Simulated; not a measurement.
# NbN: pressure against volume

How stiff is NbN, and at what volume does the pressure vanish? The cell is scaled evenly, atoms carried along, and solved with LAPW, PAW and all-electron datasets made for the crystal.

Method: DFT PBE, scalar-relativistic.

## 1. The system as given

It takes space group Fm-3m (No. 225, cubic). The conventional cell has a = 4.389 Å, b = 4.389 Å, c = 4.389 Å, α = 90.00°, β = 90.00°, γ = 90.00°. Nb (site symmetry m-3m) has 6 N at 2.19 Å as nearest neighbours. N (site symmetry m-3m) is surrounded by 6 Nb at 2.19 Å.

Structure file:

```cif
data_structure
_symmetry_space_group_name_H-M 'Fm-3m'
_symmetry_Int_Tables_number 225
_cell_length_a 4.3890
_cell_length_b 4.3890
_cell_length_c 4.3890
_cell_angle_alpha 90.000
_cell_angle_beta 90.000
_cell_angle_gamma 90.000
_cell_volume 84.55
loop_
_atom_site_label
_atom_site_type_symbol
_atom_site_symmetry_multiplicity
_atom_site_Wyckoff_symbol
_atom_site_fract_x
_atom_site_fract_y
_atom_site_fract_z
_atom_site_occupancy
Nb1 Nb 4 b 0.50000 0.00000 0.00000 1
N1 N 4 a 0.00000 0.00000 0.00000 1
```

The file gives the conventional cell by its symmetry; the runs use the cell typed in the input.

The cell comes from a crystallographic database entry that wasn't checked; take it as a given geometry, which may be far from equilibrium.

Atoms are numbered in the order of the input: Nb1, N2.

## 2. Volume × 0.9405, LAPW

Contents of input.yaml:

```yaml
crystal:
  lattice:
    - [0.0, 2.1500828008, 2.1500828008]
    - [2.1500828008, 0.0, 2.1500828008]
    - [2.1500828008, 2.1500828008, 0.0]
  atoms:
    - { symbol: Nb, position: [0.5, 0.5, 0.5] }
    - { symbol: "N", position: [0.0, 0.0, 0.0] }
kpoints:
  mp_grid: { grid: [13, 13, 13] }
scf:
  occupations: { method: fermi_dirac, width: 0.08 }
hamiltonian:
  xc: pbe
  pseudopotentials: { kind: all_electron, lapw: { basis_error: 0.00025 } }
output:
  forces: true
  stress: true
  eigenvalues: true
```

On the command line:

```bash
dft run input.yaml --threads 1 --pin off --max-ram 2048MiB --backend cpu --events-out ev --progress --plain --runs-dir out
```

Output (excerpt; [...] marks lines left out):

```text
LAPW: plane waves up to 9.983 Å⁻¹, error target 2.5e-4 eV per atom; small_component_spin mean_spin; N in spheres of 0.983 Å, 7 of its electrons in bands, Dirac shells []; Nb in spheres of 1.167 Å, 31 of its electrons in bands, Dirac shells []
[...]
Pseudopotentials: kind: all_electron
Pseudopotential: Nb, LAPW, valence charge 31, Koelling and Harmon's equation, gaussian nucleus
Pseudopotential: N, LAPW, valence charge 7, Koelling and Harmon's equation, gaussian nucleus
Functional definition: PBE
[...]
Crystal: 2 atoms, lattice volume = 19.879 Å³
Basis set: ecut = 379.6810422388279 eV, 331 PW (Γ), exchange–correlation at level 2
Bands: 23, of which v1, the nominal top of the filled ones, is band 19 counted from 1 (18 counted from 0)
Symmetry: 48 space group operations
Space group: Fm-3m (ITA 225), of the structure as read, at distance tolerance 2.7e-5 Å
k-points: 84 of 2197
[...]
SCF iter   1: F=—  HF=-105441.023572 eV  |F-HF|=—  |Δ(HF+E_count)|=         —  Δρ=1.73e-1  dr2=7.05e0  ethr=1.86e-2  ⟨swp⟩=2.0  Hψ=23435  notcnv=0
[...]
the basis was enlarged: its passes take 454.6 KiB over the memory plan, 1 of 1 planned eigensolver slots
[...]
SCF iter  10: F=-105437.640752 eV  HF=-105437.640752 eV  |F-HF|=1.16e-8  |Δ(HF+E_count)|=   1.05e-7  Δρ=8.07e-6  dr2=1.53e-8  ethr=7.89e-10  ⟨swp⟩=2.0  Hψ=6349  notcnv=0
[...]
SCF converged after 10 iterations
Free energy (F): -105437.640752 eV
[...]
E sigma→0 (E₀):  -105437.633012 eV
Entropy (-TS):   -0.015480 eV (-7.740 meV/atom)
Fermi energy:    24.127087 eV
[...]
--- Forces (eV/Å), atoms counted from 1 ---
  atom   1  Nb     0.00000000    -0.00000000     0.00000000
  atom   2  N     -0.00000000     0.00000000    -0.00000000
[...]
--- Stress (GPa, compression-positive) ---
       30.699566       0.000000       0.000000
        0.000000      30.699566       0.000000
        0.000000       0.000000      30.699566
  P = ⅓ Tr σ = 30.6996 GPa (306.996 kbar)
--- Band table (eV; the first three rows and the last of 84) ---
[...]
```

Run time: 26 s. Hardware: 1 thread of Arm Neoverse V1, shared host.

Result: pressure 30.70 GPa; no gap.

## 3. Volume × 0.9405, PAW

Changes to input.yaml since step 2:

```diff
@@ -14,3 +14,3 @@
   xc: pbe
-  pseudopotentials: { kind: all_electron, lapw: { basis_error: 0.00025 } }
+  pseudopotentials: { kind: paw }
 output:
@@ -19 +19,6 @@
   eigenvalues: true
+  efg: { contact_densities: true }
+  write_density: true
+  write_potential: true
+  elf: true
+  volumetric_format: npy
```

On the command line:

```bash
dft run input.yaml --threads 1 --pin off --max-ram 2048MiB --backend cpu --events-out ev --progress --plain --runs-dir out
```

Output (excerpt; [...] marks lines left out):

```text
Nb: output.efg is read without spin–orbit coupling, which moves field gradients at and beside such atoms by some per cent and up to a factor of two; PAW files take it under magnetization.noncollinear and magnetization.spin_orbit
[...]
Pseudopotentials: kind: paw
Pseudopotential: Nb, paw, valence charge 13, recommended cutoff 420 eV (normal)
Pseudopotential: N, paw, valence charge 5, recommended cutoff 420 eV (normal)
[... 1 set-up line as earlier in the session ...]
[...]
Crystal: 2 atoms, lattice volume = 19.879 Å³
Basis set: ecut = 420 eV, 387 PW (Γ), exchange–correlation on 48×48×48 points (8 copies of the dense FFT grid, shifted against one another)
Bands: 13, of which v1, the nominal top of the filled ones, is band 9 counted from 1 (8 counted from 0)
[... 2 set-up lines as earlier in the session ...]
k-points: 84 of 2197
[...]
  atom   1  Nb     0.00000000    -0.00000000    -0.00000000
  atom   2  N     -0.00000000     0.00000000     0.00000000
[...]
--- Stress (GPa, compression-positive) ---
       30.735748       0.000000       0.000000
        0.000000      30.735748       0.000000
        0.000000      -0.000000      30.735748
  P = ⅓ Tr σ = 30.7357 GPa (307.357 kbar)
--- PAW observables at the nuclei: V_zz in 10²¹ V/m², potentials from the cell's mean, atoms counted from 1 ---
  atom   1  Nb V_zz =    +0.000000   η = 0.0000   by run symmetry: forbidden
            electrostatic potential = -6147.442533 V   contact ρ = 540904.722319 e/Å³
  atom   2  N  V_zz =    -0.000000   η = 0.0000   by run symmetry: forbidden
            electrostatic potential = -527.933239 V   contact ρ = 1414.354576 e/Å³
--- Band table (eV; the first three rows and the last of 84) ---
  k-point 0: bands = ["-34.2419", "-9.8338", "-9.8338", "-9.8338", "4.0785", "18.5747", "18.5747", "18.5747", "19.9234", "19.9234", "19.9234", "21.9748", "21.9748", "25.9308", "31.4202", "45.9293", "45.9293"]
[...]
```

It took 4.1 s on 1 thread of Arm Neoverse V1, shared host.

In short: pressure 30.74 GPa; no gap.

## 4. Volume × 0.9405, crystal datasets

Changes to input.yaml since step 3:

```diff
@@ -14,3 +14,3 @@
   xc: pbe
-  pseudopotentials: { kind: paw }
+  pseudopotentials: { kind: all_electron, datasets: crystal }
 output:
@@ -20,5 +20 @@
   efg: { contact_densities: true }
-  write_density: true
-  write_potential: true
-  elf: true
-  volumetric_format: npy
```

On the command line:

```bash
dft run input.yaml --threads 1 --pin off --max-ram 2048MiB --backend cpu --events-out ev --progress --plain --runs-dir out
```

Output (excerpt; [...] marks lines left out):

```text
[...]
band count auto-derived: 15 (N_el = 18.0; filled up to band 9; 13 by the electrons, moments and atoms)
Nb: output.efg is read without spin–orbit coupling, which moves field gradients at and beside such atoms by some per cent and up to a factor of two; PAW files take it under magnetization.noncollinear and magnetization.spin_orbit
[...]
[... 1 set-up line as earlier in the session ...]
Pseudopotential: Nb, paw, valence charge 13, recommended cutoff 380 eV (normal), Koelling and Harmon's equation, gaussian nucleus
Pseudopotential: N, paw, valence charge 5, recommended cutoff 380 eV (normal), Koelling and Harmon's equation, gaussian nucleus
[... 1 set-up line as earlier in the session ...]
[...]
Crystal: 2 atoms, lattice volume = 19.879 Å³
Basis set: ecut = 380 eV, 331 PW (Γ), exchange–correlation on 40×40×40 points (8 copies of the dense FFT grid, shifted against one another)
[...]
--- Forces (eV/Å), atoms counted from 1 ---
  atom   1  Nb     0.00000000    -0.00000000     0.00000000
  atom   2  N     -0.00000000     0.00000000     0.00000000
[...]
--- Stress (GPa, compression-positive) ---
       30.700573      -0.000000      -0.000000
       -0.000000      30.700573       0.000000
        0.000000      -0.000000      30.700573
  P = ⅓ Tr σ = 30.7006 GPa (307.006 kbar)
--- PAW observables at the nuclei: V_zz in 10²¹ V/m², potentials from the cell's mean, atoms counted from 1 ---
  atom   1  Nb V_zz =    +0.000000   η = 0.0000   by run symmetry: forbidden
            electrostatic potential = -6147.467116 V   contact ρ = 540964.501086 e/Å³
  atom   2  N  V_zz =    +0.000000   η = 0.0000   by run symmetry: forbidden
            electrostatic potential = -527.951388 V   contact ρ = 1414.617800 e/Å³
--- Band table (eV; the first three rows and the last of 84) ---
  k-point 0: bands = ["-32.2396", "-7.8287", "-7.8287", "-7.8287", "6.0863", "20.5788", "20.5788", "20.5788", "21.9263", "21.9263", "21.9263", "23.9748", "23.9748", "27.9510"]
[...]
```

It took 8.8 s on 1 thread of Arm Neoverse V1, shared host.

Result: pressure 30.70 GPa; no gap.

## 5. Volume × 0.98, LAPW

Contents of input.yaml:

```yaml
crystal:
  lattice:
    - [0.0, 2.1797713683, 2.1797713683]
    - [2.1797713683, 0.0, 2.1797713683]
    - [2.1797713683, 2.1797713683, 0.0]
  atoms:
    - { symbol: Nb, position: [0.5, 0.5, 0.5] }
    - { symbol: "N", position: [0.0, 0.0, 0.0] }
kpoints:
  mp_grid: { grid: [13, 13, 13] }
scf:
  occupations: { method: fermi_dirac, width: 0.08 }
hamiltonian:
  xc: pbe
  pseudopotentials: { kind: all_electron, lapw: { basis_error: 0.00025 } }
output:
  forces: true
  stress: true
  eigenvalues: true
```

On the command line:

```bash
dft run input.yaml --threads 1 --pin off --max-ram 2048MiB --backend cpu --events-out ev --progress --plain --runs-dir out
```

Output (excerpt; [...] marks lines left out):

```text
LAPW: plane waves up to 9.851 Å⁻¹, error target 2.5e-4 eV per atom; small_component_spin mean_spin; N in spheres of 0.996 Å, 7 of its electrons in bands, Dirac shells []; Nb in spheres of 1.183 Å, 31 of its electrons in bands, Dirac shells []
[...]
[... 4 set-up lines as earlier in the session ...]
[...]
Crystal: 2 atoms, lattice volume = 20.714 Å³
Basis set: ecut = 369.69706537765086 eV, 331 PW (Γ), exchange–correlation at level 2
Bands: 23, of which v1, the nominal top of the filled ones, is band 19 counted from 1 (18 counted from 0)
[... 2 set-up lines as earlier in the session ...]
k-points: 84 of 2197
[...]
SCF iter   1: F=—  HF=-105441.149272 eV  |F-HF|=—  |Δ(HF+E_count)|=         —  Δρ=1.68e-1  dr2=7.11e0  ethr=1.87e-2  ⟨swp⟩=2.0  Hψ=23431  notcnv=0
[...]
the basis was enlarged: its passes take 490.3 KiB over the memory plan, 1 of 1 planned eigensolver slots
[...]
SCF iter  10: F=-105437.756205 eV  HF=-105437.756205 eV  |F-HF|=3.19e-8  |Δ(HF+E_count)|=   1.84e-7  Δρ=1.09e-5  dr2=3.22e-8  ethr=1.39e-9  ⟨swp⟩=2.0  Hψ=6351  notcnv=0
[...]
SCF converged after 10 iterations
Free energy (F): -105437.756205 eV
[...]
E sigma→0 (E₀):  -105437.747836 eV
Entropy (-TS):   -0.016738 eV (-8.369 meV/atom)
Fermi energy:    23.071943 eV
[...]
--- Forces (eV/Å), atoms counted from 1 ---
  atom   1  Nb     0.00000000    -0.00000000     0.00000000
  atom   2  N      0.00000000     0.00000000    -0.00000000
[...]
--- Stress (GPa, compression-positive) ---
       14.192158       0.000000       0.000000
        0.000000      14.192158       0.000000
        0.000000       0.000000      14.192158
  P = ⅓ Tr σ = 14.1922 GPa (141.922 kbar)
--- Band table (eV; the first three rows and the last of 84) ---
[...]
```

It took 26 s on 1 thread of Arm Neoverse V1, shared host.

This run gives: pressure 14.19 GPa; no gap.

## 6. Volume × 0.98, PAW

Changes to input.yaml since step 5:

```diff
@@ -14,3 +14,3 @@
   xc: pbe
-  pseudopotentials: { kind: all_electron, lapw: { basis_error: 0.00025 } }
+  pseudopotentials: { kind: paw }
 output:
@@ -19 +19,6 @@
   eigenvalues: true
+  efg: { contact_densities: true }
+  write_density: true
+  write_potential: true
+  elf: true
+  volumetric_format: npy
```

On the command line:

```bash
dft run input.yaml --threads 1 --pin off --max-ram 2048MiB --backend cpu --events-out ev --progress --plain --runs-dir out
```

Output (excerpt; [...] marks lines left out):

```text
Nb: output.efg is read without spin–orbit coupling, which moves field gradients at and beside such atoms by some per cent and up to a factor of two; PAW files take it under magnetization.noncollinear and magnetization.spin_orbit
[...]
[... 4 set-up lines as earlier in the session ...]
[...]
Crystal: 2 atoms, lattice volume = 20.714 Å³
Basis set: ecut = 420 eV, 411 PW (Γ), exchange–correlation on 48×48×48 points (8 copies of the dense FFT grid, shifted against one another)
Bands: 13, of which v1, the nominal top of the filled ones, is band 9 counted from 1 (8 counted from 0)
[... 2 set-up lines as earlier in the session ...]
k-points: 84 of 2197
[...]
  atom   1  Nb     0.00000000    -0.00000000    -0.00000000
  atom   2  N     -0.00000000     0.00000000    -0.00000000
[...]
--- Stress (GPa, compression-positive) ---
       14.230196      -0.000000      -0.000000
       -0.000000      14.230196       0.000000
        0.000000      -0.000000      14.230196
  P = ⅓ Tr σ = 14.2302 GPa (142.302 kbar)
--- PAW observables at the nuclei: V_zz in 10²¹ V/m², potentials from the cell's mean, atoms counted from 1 ---
  atom   1  Nb V_zz =    +0.000000   η = 0.0000   by run symmetry: forbidden
            electrostatic potential = -6146.200969 V   contact ρ = 540903.235144 e/Å³
  atom   2  N  V_zz =    -0.000000   η = 0.0000   by run symmetry: forbidden
            electrostatic potential = -526.828949 V   contact ρ = 1414.411600 e/Å³
--- Band table (eV; the first three rows and the last of 84) ---
  k-point 0: bands = ["-35.2316", "-10.8728", "-10.8728", "-10.8728", "3.3698", "17.7271", "17.7271", "17.7271", "19.0664", "19.0664", "19.0664", "21.0014", "21.0014", "24.5722", "30.4874", "44.2122", "44.2122"]
[...]
```

Wall time 4.3 s (1 thread of Arm Neoverse V1, shared host).

This run gives: pressure 14.23 GPa; no gap.

[end of part 1 of 2]
